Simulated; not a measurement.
## What is wrong with this input? (TaN)

The input below was meant for crystalline TaN, with PBE, plane waves and PAW.

```yaml
crystal:
  lattice:
    - [3.0500010905, 0.0, 0.0]
    - [-1.5250005453, 2.641378426, 0.0]
    - [0.0, 0.0, 4.94]
  atoms:
    - { symbol: Ta, position: [0.3333333333, 0.6666666667, 0.0] }
    - { symbol: Ta, position: [0.6666666667, 0.3333333333, 0.5] }
    - { symbol: "N", position: [0.3333333333, 0.6666666667, 0.385] }
    - { symbol: "N", position: [0.6666666667, 0.3333333333, 0.885] }
basis:
  ecutwfc: 420
kpoints:
  mp_grid: { grid: [15, 15, 8] }
hamiltonian:
  xc: pbe
scf:
  occupations: { method: gaussian, width: 0.1 }
output:
  forces: true
  stress: true
  eigenvalues: true
magnetization:
  spin_orbit: true
```

From the log:

```text
Error: inconsistent input (magnetization.spin_orbit, magnetization.noncollinear): true requires noncollinear: true — spin–orbit coupling acts on 2-spinor wavefunctions; set both flags
```

Question: Why did this happen?

Answer: The fault is spin-orbit coupling without non-collinear spin. The coupling acts on two-component spinors. The cure is the spin-orbit key removed, as no coupling was intended (to keep it, non-collinear spin must be switched on).

Fix:

```diff
-magnetization:
-  spin_orbit: true
```

The mended run converges, with no gap, a largest force of 2.356 eV/Å.

This wurtzite form isn't the usual stable structure of the compound.